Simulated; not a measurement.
# InRh (Pm-3m): a series of runs

One crystal, InRh, is run at these levels: PBEsol; tasks: relaxation of cell and atoms.

All numbers are computed with an electronic-structure code; they aren't measurements. Logs are shortened: lines on timing, memory, paths and dates and some standing lists are left out, and cuts for length are marked.

**1. Starting point**

It takes space group Pm-3m (No. 221, cubic). The conventional cell has a = 3.196 Å, b = 3.196 Å, c = 3.196 Å, α = 90.00°, β = 90.00°, γ = 90.00°. In (site symmetry m-3m) has 8 Rh at 2.77 Å as nearest neighbours. Rh (site symmetry m-3m) is surrounded by 8 In at 2.77 Å.

**2. Relaxation of cell and atoms, PBEsol, target pressure 10 GPa, at which the enthalpy is minimised**

input.yaml reads:

```yaml
crystal:
  lattice:
    - [3.196, 0.0, 0.0]
    - [0.0, 3.196, 0.0]
    - [0.0, 0.0, 3.196]
  atoms:
    - { symbol: In, position: [0.5, 0.5, 0.5] }
    - { symbol: Rh, position: [0.0, 0.0, 0.0] }
kpoints:
  mp_grid: { grid: [8, 8, 8] }
scf:
  occupations: { method: fermi_dirac, width: 0.05 }
hamiltonian:
  xc: pbesol
  pseudopotentials: { kind: all_electron, lapw: { basis_error: 0.001 } }
output:
  forces: true
  stress: true
relax:
  f_tol: 0.02
  max_steps: 60
  cell: { p_target: 10 }
```

Potentials or basis: all-electron LAPW, scalar-relativistic.

Run with:

```console
$ dft run input.yaml --threads 1 --pin off --max-ram 3072MiB --backend cpu --events-out ev --progress --plain --runs-dir out
```

The program printed:

```text
Warning: RAYON_NUM_THREADS=1 ignored (pool sized by the plan → 1); use --threads N
The last accepted step is kept in <dir> (removed where the run ends without a failure and the disk answers)
LAPW: plane waves up to 8.598 Å⁻¹, error target 1.0e-3 eV per atom; small_component_spin mean_spin; Rh in spheres of 1.334 Å, 27 of its electrons in bands, Dirac shells []; In in spheres of 1.351 Å, 21 of its electrons in bands, Dirac shells [] (how accurate: hamiltonian.pseudopotentials.lapw.basis_error, Limitations)
Engine: dft, x86_64-unknown-linux-gnu
Pseudopotentials: kind: all_electron
Pseudopotential: In, LAPW, valence charge 21, lapw/all_electron/scalar/gaussian/In, Koelling and Harmon's equation, gaussian nucleus
Pseudopotential: Rh, LAPW, valence charge 27, lapw/all_electron/scalar/gaussian/Rh, Koelling and Harmon's equation, gaussian nucleus
Functional definition: PBEsol
  exchange = pbesol_x
  correlation = pbesol_c
Crystal: 2 atoms, lattice volume = 32.645 Å³
Basis set: ecut = 281.6293426053285 eV, 365 PW (Γ), exchange–correlation at level 2
Bands: 29, of which v1, the nominal top of the filled ones, is band 24 counted from 1 (23 counted from 0)
Symmetry: 48 space group operations
Space group: Pm-3m (ITA 221), of the structure as read, at distance tolerance 3.2e-5 Å
k-points: 35 of 512
Non-local potential: In, projectors of the file, none
Non-local potential: Rh, projectors of the file, none
Initial density: superposition of atomic densities (chi_scale 0.1, normalization cell, long waves kept (reshape's long-wave potential 0.00 eV rms))
Initial wavefunctions: plane waves of lowest kinetic energy (no species holds an atomic orbital)
Functional: x = pbesol(κ = 0.804, μ = 0.12345679012345678), c = pbesol(β = 0.046)
iter 1 solved again at ethr=3.11e-4 eV; its pass at ethr=1.00e-1 eV (dr2=1.49e-1 eV) is discarded
SCF iter   1: F=—  HF=-290097.885609 eV  |F-HF|=—  |Δ(HF+E_count)|=         —  Δρ=2.44e-2  dr2=1.50e-1  ethr=3.11e-4  ⟨swp⟩=2.9  Hψ=6825  notcnv=0
preconditioner: auto → Kerker (q_TF=auto, 2.909 Å⁻¹)  [metal: Δε(μ)=0.052 eV  Ē_g=14.363 eV  σ=0.050 eV  W_gap=0.25  n_scr=18 (ndim 8)  ℏωp=30.5 eV  f_vac=0.000  D(μ)=1.47/eV (n_scr^D=18)]
SCF iter   2: F=—  HF=-290097.706480 eV  |F-HF|=—  |Δ(HF+E_count)|=   1.79e-1  Δρ=1.87e-2  dr2=2.28e-1  ethr=3.11e-4  ⟨swp⟩=2.0  Hψ=3078  notcnv=0
SCF iter   3: F=—  HF=-290097.627839 eV  |F-HF|=—  |Δ(HF+E_count)|=   7.86e-2  Δρ=1.15e-2  dr2=5.52e-2  ethr=3.11e-4  ⟨swp⟩=2.0  Hψ=3044  notcnv=0
SCF iter   4: F=—  HF=-290097.611946 eV  |F-HF|=—  |Δ(HF+E_count)|=   1.59e-2  Δρ=7.66e-3  dr2=3.47e-2  ethr=1.15e-4  ⟨swp⟩=2.0  Hψ=2816  notcnv=0
SCF iter   5: F=—  HF=-290097.602668 eV  |F-HF|=—  |Δ(HF+E_count)|=         —  Δρ=3.01e-3  dr2=5.05e-3  ethr=7.23e-5  ⟨swp⟩=2.0  Hψ=2876  notcnv=0
the basis was enlarged: its passes take 50.9 KiB over the memory plan, 1 of 1 planned eigensolver slots
iter 6 solved again at ethr=2.04e-7 eV; its pass at ethr=1.05e-5 eV (dr2=9.78e-5 eV) is discarded
SCF iter   6: F=—  HF=-290097.602140 eV  |F-HF|=—  |Δ(HF+E_count)|=   5.28e-4  Δρ=5.40e-4  dr2=9.76e-5  ethr=2.04e-7  ⟨swp⟩=2.0  Hψ=4993  notcnv=0
SCF iter   7: F=—  HF=-290097.602144 eV  |F-HF|=—  |Δ(HF+E_count)|=   4.51e-6  Δρ=2.54e-4  dr2=2.47e-5  ethr=2.03e-7  ⟨swp⟩=2.0  Hψ=2916  notcnv=0
[... 40 lines left out ...]
SCF iter   3: F=—  HF=-290097.555851 eV  |F-HF|=—  |Δ(HF+E_count)|=   7.80e-7  Δρ=2.95e-5  dr2=4.27e-7  ethr=1.53e-9  ⟨swp⟩=2.0  Hψ=2910  notcnv=0
SCF iter   4: F=—  HF=-290097.555851 eV  |F-HF|=—  |Δ(HF+E_count)|=   1.27e-7  Δρ=1.52e-5  dr2=1.31e-7  ethr=8.89e-10  ⟨swp⟩=2.0  Hψ=2910  notcnv=0
iter 5 solved again at ethr=2.65e-11 eV; its pass at ethr=2.74e-10 eV (dr2=1.27e-8 eV) is discarded
SCF iter   5: F=-290097.555851 eV  HF=-290097.555851 eV  |F-HF|=1.91e-8  |Δ(HF+E_count)|=   1.16e-8  Δρ=4.40e-6  dr2=1.27e-8  ethr=2.65e-11  ⟨swp⟩=2.0  Hψ=4985  notcnv=0
SCF 4 converged in 5 iterations: F = -290097.555851 eV  dr2 = 1.27e-8
relax step   4: F+E_penalty+E_count = -290097.55585121 eV  Δ(F+E_penalty+E_count) = +1.617e-2 eV  max|allowed force component| = 5.916e-31 eV/Å  Δτ_max = 0.0000 Å  P = +9.966 GPa  Ω = 30.839 Å³  (5 SCF iters, accepted)
iter 1 solved again at ethr=1.71e-11 eV; its pass at ethr=1.00e-1 eV (dr2=8.19e-9 eV) is discarded
SCF iter   1: F=—  HF=-290097.555852 eV  |F-HF|=—  |Δ(HF+E_count)|=         —  Δρ=3.64e-6  dr2=8.02e-9  ethr=1.71e-11  ⟨swp⟩=4.7  Hψ=5461  notcnv=0
SCF iter   2: F=-290097.555852 eV  HF=-290097.555852 eV  |F-HF|=6.98e-10  |Δ(HF+E_count)|=   7.61e-8  Δρ=1.37e-6  dr2=9.42e-10  ethr=1.67e-11  ⟨swp⟩=2.0  Hψ=2911  notcnv=0
SCF 5 converged in 2 iterations: F = -290097.555852 eV  dr2 = 9.42e-10
relax step   5: F+E_penalty+E_count = -290097.55585187 eV  Δ(F+E_penalty+E_count) = -6.598e-7 eV  max|allowed force component| = 6.574e-31 eV/Å  Δτ_max = 0.0000 Å  P = +9.966 GPa  Ω = 30.839 Å³  stress off target by 3.41e-2 GPa  SCF on the basis re-selected at this cell (its energy is not comparable with the rows above)  (2 SCF iters)
basis re-selected at this cell: Δ(F+E_penalty+E_count) = -6.598e-7 eV, ΔP = -0.000 GPa vs the last step (what re-selecting the basis moved, after the strain that the cell walked since its last selection, with what the two solves' SCF thresholds leave and, on support functions, any second-order correction that the steps lacked; it is no measure of the basis error at this ecutwfc). This SCF's stress stands 3.41e-2 GPa from its target on what of the cell is left free (relax.cell.stress_tol is 5.00e-2 GPa) and its largest allowed force component is 6.57e-31 eV/Å (relax.f_tol is 2.00e-2 eV/Å): within both
SCF converged after 2 iterations
Free energy (F): -290097.555852 eV
Harris-Foulkes:  -290097.555852 eV  (|F-HF|=6.98e-10)
Internal energy: -290097.545779 eV  (E = F + TS)
E sigma→0 (E₀):  -290097.550816 eV
Entropy (-TS):   -0.010073 eV (-5.036 meV/atom)
Fermi energy:    23.201460 eV
--- Per-component energies (eV) ---
  E_band       = -3148.674509
  E_kinetic    = 303445.091740
  E_xc         = -7999.906559
  E_electrostatic = -585542.730960  (all electrons and nuclei)
  E_smearing   = -0.010073  (= −TS)
  E_closure    = 0.000000  (closes the sum)
  E_atoms      = -290085.623554  (free atoms, spherical and without spin; not in F)
  Σ components = -290097.555852   (vs F -290097.555852, Δ=0.00e0)
  Basis errors (estimates in eV, not in F): energy 3.1e-4 per atom: plane waves 2.7e-4 (1.4e-4 summed), levels above the bands 1.8e-54, relativity 1.7e-8, radial functions 4.3e-5, core shells 7.1e-7; eigenvalues (radial functions only) 1.3e-6; not estimated: angular momenta, meshes, grids; target (lapw.basis_error) 1.0e-3; muffin-tin radii Rh 1.309 Å, In 1.326 Å
--- Forces (eV/Å), atoms counted from 1 ---
  atom   1  In     0.00000000     0.00000000     0.00000000
  atom   2  Rh     0.00000000    -0.00000000    -0.00000000
  max |Σ_I F_I| component: 1.31e-30 eV/Å
--- Stress (GPa, compression-positive) ---
        9.965856       0.000000      -0.000000
        0.000000       9.965856      -0.000000
       -0.000000      -0.000000       9.965856
  P = ⅓ Tr σ = 9.9659 GPa (99.659 kbar)
--- Relaxed structure (4 steps of the walk, 3 accepted, 1 SCFs on fresh bases) ---
  F+E_penalty+E_count = -290097.55585187 eV   max|allowed force component| = 6.574e-31 eV/Å   (the final SCF, on the basis selected at the relaxed cell)
  cell:  # Å, volume = 30.8387 Å³
    - [3.1359230807627094, 7.663596237040876e-34, 0.0]
    - [2.5679065925163143e-34, 3.1359230807627094, -6.419766481290786e-35]
    - [-1.2839532962581572e-34, -6.419766481290786e-35, 3.1359230807627094]
  atoms:
    - { symbol: In, position: [0.5, 0.5, 0.5] }
    - { symbol: Rh, position: [-8.206736865364439e-49, -5.709034341123088e-49, 1.427258585280772e-49] }
```

Wall time 91 s (1 thread of Intel Xeon at 2.50GHz (Skylake/Cascade Lake), shared host); peak memory 0.38 GiB.

What came out:

| Quantity | Value |
| --- | --- |
| Free energy | -290097.5559 eV |
| Relaxed volume | 15.42 Å³/atom |
| Relaxed cell | a = 3.136 Å, b = 3.136 Å, c = 3.136 Å, α = 90.00°, β = 90.00°, γ = 90.00° |
| Space group after relaxing (to 0.05 Å) | Pm-3m (No. 221) |
| Energy change on relaxing (the enthalpy is what falls) | +23.1 meV/atom |
| Ionic steps | 4 |
| Pressure after relaxing | 10.0 GPa |

The path:
| step | energy change (eV) | largest force (eV/Å) | volume (Å³) |
| --- | --- | --- | --- |
| 1 | 0.0000 | 0.0000 | 32.65 |
| 2 | 0.0301 | 0.0000 | 31.13 |
| 3 | 0.0463 | 0.0000 | 30.84 |
| 4 | 0.0463 | 0.0000 | 30.84 |

Final structure:
```yaml
crystal:
  lattice:
    - [3.13592, 0.00000, 0.00000]
    - [0.00000, 3.13592, 0.00000]
    - [0.00000, 0.00000, 3.13592]
  atoms:
    - { symbol: In, position: [0.50000, 0.50000, 0.50000] }
    - { symbol: Rh, position: [0.00000, 0.00000, 0.00000] }
```

**3. Relaxation of cell and atoms, PBEsol, target pressure 20 GPa, at which the enthalpy is minimised**

Changes to input.yaml since step 2:

```diff
@@ -21,2 +21,2 @@
   max_steps: 60
-  cell: { p_target: 10 }
+  cell: { p_target: 20 }
```

Potentials or basis: all-electron LAPW, scalar-relativistic.

Run with:

```console
$ dft run input.yaml --threads 1 --pin off --max-ram 3072MiB --backend cpu --events-out ev --progress --plain --runs-dir out
```

Run time: 86 s. Hardware: 1 thread of Intel Xeon at 2.50GHz (Skylake/Cascade Lake), shared host; peak memory 0.38 GiB.

The run converged. Its results:

```
Free energy                                            : -290097.4426 eV
Relaxed volume                                         : 14.80 Å³/atom
Relaxed cell                                           : a = 3.094 Å, b = 3.094 Å, c = 3.094 Å, α = 90.00°, β = 90.00°, γ = 90.00°
Space group after relaxing (to 0.05 Å)                 : Pm-3m (No. 221)
Energy change on relaxing (the enthalpy is what falls) : +79.8 meV/atom
Ionic steps                                            : 5
Pressure after relaxing                                : 20.0 GPa
```

Step by step:
| step | energy change (eV) | largest force (eV/Å) | volume (Å³) |
| --- | --- | --- | --- |
| 1 | 0.0000 | 0.0000 | 32.65 |
| 2 | 0.4189 | 0.0000 | 28.10 |
| 3 | 0.1278 | 0.0000 | 29.88 |
| 4 | 0.1596 | 0.0000 | 29.61 |
| 5 | 0.1596 | 0.0000 | 29.61 |

Final structure:
```cif
data_structure
_symmetry_space_group_name_H-M 'P 1'
_symmetry_Int_Tables_number 1
_cell_length_a 3.0937
_cell_length_b 3.0937
_cell_length_c 3.0937
_cell_angle_alpha 90.000
_cell_angle_beta 90.000
_cell_angle_gamma 90.000
_cell_volume 29.61
loop_
_atom_site_label
_atom_site_type_symbol
_atom_site_fract_x
_atom_site_fract_y
_atom_site_fract_z
_atom_site_occupancy
In1 In 0.50000 0.50000 0.50000 1
Rh1 Rh 0.00000 0.00000 0.00000 1
```

**4. Relaxation of cell and atoms, PBEsol, target pressure 30 GPa, at which the enthalpy is minimised**

Changes to input.yaml since step 3:

```diff
@@ -21,2 +21,2 @@
   max_steps: 60
-  cell: { p_target: 20 }
+  cell: { p_target: 30 }
```

Potentials or basis: all-electron LAPW, scalar-relativistic.

Run with:

```console
$ dft run input.yaml --threads 1 --pin off --max-ram 3072MiB --backend cpu --events-out ev --progress --plain --runs-dir out
```

The program printed:

```text
Warning: RAYON_NUM_THREADS=1 ignored (pool sized by the plan → 1); use --threads N
[... 1 set-up line as earlier in the session ...]
LAPW: plane waves up to 8.598 Å⁻¹, error target 1.0e-3 eV per atom; small_component_spin mean_spin; Rh in spheres of 1.334 Å, 27 of its electrons in bands, Dirac shells []; In in spheres of 1.351 Å, 21 of its electrons in bands, Dirac shells [] (how accurate: hamiltonian.pseudopotentials.lapw.basis_error, Limitations)
[... 7 set-up lines as earlier in the session ...]
Crystal: 2 atoms, lattice volume = 32.645 Å³
Basis set: ecut = 281.6293426053285 eV, 365 PW (Γ), exchange–correlation at level 2
Bands: 29, of which v1, the nominal top of the filled ones, is band 24 counted from 1 (23 counted from 0)
[... 2 set-up lines as earlier in the session ...]
k-points: 35 of 512
[... 5 set-up lines as earlier in the session ...]
[... 62 lines left out ...]
SCF converged after 2 iterations
Free energy (F): -290097.287695 eV
Harris-Foulkes:  -290097.287695 eV  (|F-HF|=2.91e-9)
Internal energy: -290097.278340 eV  (E = F + TS)
E sigma→0 (E₀):  -290097.283018 eV
Entropy (-TS):   -0.009354 eV (-4.677 meV/atom)
Fermi energy:    25.422239 eV
--- Per-component energies (eV) ---
  E_band       = -3053.173949
  E_kinetic    = 303455.110623
  E_xc         = -8002.116934
  E_electrostatic = -585550.272030  (all electrons and nuclei)
  E_smearing   = -0.009354  (= −TS)
  E_closure    = 0.000000  (closes the sum)
  E_atoms      = -290085.623554  (free atoms, spherical and without spin; not in F)
  Σ components = -290097.287695   (vs F -290097.287695, Δ=0.00e0)
  Basis errors (estimates in eV, not in F): energy 3.2e-4 per atom: plane waves 2.8e-4 (1.5e-4 summed), levels above the bands 4.8e-58, relativity 1.5e-8, radial functions 4.1e-5, core shells 1.5e-6; eigenvalues (radial functions only) 1.4e-6; not estimated: angular momenta, meshes, grids; target (lapw.basis_error) 1.0e-3; muffin-tin radii Rh 1.276 Å, In 1.293 Å
--- Forces (eV/Å), atoms counted from 1 ---
  atom   1  In    -0.00000000     0.00000000     0.00000000
  atom   2  Rh    -0.00000000    -0.00000000     0.00000000
  max |Σ_I F_I| component: 3.22e-30 eV/Å
--- Stress (GPa, compression-positive) ---
       29.959863       0.000000      -0.000000
        0.000000      29.959863      -0.000000
       -0.000000      -0.000000      29.959863
  P = ⅓ Tr σ = 29.9599 GPa (299.599 kbar)
--- Relaxed structure (4 steps of the walk, 4 accepted, 1 SCFs on fresh bases) ---
  F+E_penalty+E_count = -290097.28769460 eV   max|allowed force component| = 1.019e-30 eV/Å   (the final SCF, on the basis selected at the relaxed cell)
  cell:  # Å, volume = 28.6094 Å³
    - [3.0584601392292288, 8.185202263645752e-34, -5.456801509097168e-34]
    - [7.5432256155166735e-34, 3.0584601392292288, -3.209883240645393e-34]
    - [-3.5308715647099323e-34, -2.246918268451775e-34, 3.0584601392292288]
  atoms:
    - { symbol: In, position: [0.5000000000000001, 0.5000000000000001, 0.5000000000000001] }
    - { symbol: Rh, position: [1.556733111076505e-34, -1.1298869354586943e-35, -1.0043439426299943e-35] }
```

It took 86 s on 1 thread of Intel Xeon at 2.50GHz (Skylake/Cascade Lake), shared host; peak memory 0.38 GiB.

Results:

| Item | Value |
| --- | --- |
| Free energy | -290097.2877 eV |
| Relaxed volume | 14.30 Å³/atom |
| Relaxed cell | a = 3.058 Å, b = 3.058 Å, c = 3.058 Å, α = 90.00°, β = 90.00°, γ = 90.00° |
| Space group after relaxing (to 0.05 Å) | Pm-3m (No. 221) |
| Energy change on relaxing (the enthalpy is what falls) | +157.2 meV/atom |
| Ionic steps | 5 |
| Pressure after relaxing | 30.0 GPa |

The path:
```csv
step,energy change (eV),largest force (eV/Å),volume (Å³)
1,0.0000,0.0000,32.65
2,0.4189,0.0000,28.10
3,0.2924,0.0000,28.73
4,0.3144,0.0000,28.61
5,0.3144,0.0000,28.61
```

Final structure:
```xyz
2
Lattice="3.0585 0.0000 0.0000 0.0000 3.0585 0.0000 0.0000 0.0000 3.0585" Properties=species:S:1:pos:R:3 pbc="T T T"
In    1.5292    1.5292    1.5292
Rh    0.0000    0.0000    0.0000
```

**5. Overview**

| cell | pressure (GPa) |
| --- | --- |
| relaxed to 10 GPa | 10.0 |
| relaxed to 20 GPa | 20.0 |
| relaxed to 30 GPa | 30.0 |

Alike in all rows: task relaxation of cell and atoms; level PBEsol; potentials or basis all-electron LAPW, scalar-relativistic; no spin polarisation; k mesh 8 × 8 × 8; smearing fermi-dirac 0.05 eV; basis error allowed 0.001 eV/atom.

Compare energies only between runs with the same functional and basis.
